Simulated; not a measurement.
# Lu2Pt2O7: ¹⁷⁵Lu nuclear quadrupole resonance

Cell: a computed structure from the Materials Project (it need not be an observed phase), atoms as given.

Space group Fd-3m:1 (No. 227); a = 10.0443 Å.

```
site  Wyckoff  site symmetry       x       y       z
  Lu      16c           .-3m  0.3750  0.3750  0.1250
  Pt      16d           .-3m  0.1250  0.1250  0.6250
  O9      48f           2.mm  0.4696  0.2500  0.7500
 O13       8a           -43m  0.7500  0.7500  0.2500
```

One atom of each set is listed; the run and its k-mesh use a cell of 22 atoms with edges of 7.10, 7.10, 7.10 Å.

Level of theory: DFT, r2SCAN, plane waves and PAW, scalar-relativistic, 500 eV cutoff, Γ-centred 4×4×4 k-points, Fermi–Dirac smearing 0.02 eV.

¹⁷⁵Lu: I = 7/2, Q = 3490 mb (year-2017 value). Static lattice, zero field.

Q: At which frequencies do the ¹⁷⁵Lu NQR lines lie?

A: For I = 7/2 and η = 0 the lines are |C_Q|/14 times 1, 2 and 3; η shifts the lowest up most.

```
site  atoms  V_zz (10²¹ V/m²)  C_Q (MHz)     η  line frequencies (MHz)
  Lu      4            -19.94      -1683  0.00     120.2, 240.4, 360.6
```

Q: And for Lu-176 (I = 7, Q = 4970 mb) on Lu?

A: C_Q scales with Q to -2396 MHz, with lines at 19.7, 59.2, 98.7, 138.2, 177.7, 217.2, 256.7 MHz.

An axis of threefold or higher order runs through Lu, so V_zz lies along it and η is zero.

The largest force is 0.3 eV/Å, so the atoms aren't at the calculated equilibrium and relaxing them would move these values. Without spin–orbit coupling the gradients at and beside Lu can be off by some per cent, at some sites by more.

The run behind this (22 atoms in its input) took 89 s on one thread of Arm Neoverse V1. The command was `dft run input.yaml --threads 1 --pin off --max-ram 2560MiB --backend cpu --events-out ev --progress --plain --runs-dir out`. The host was shared with other jobs. The program was a development build.
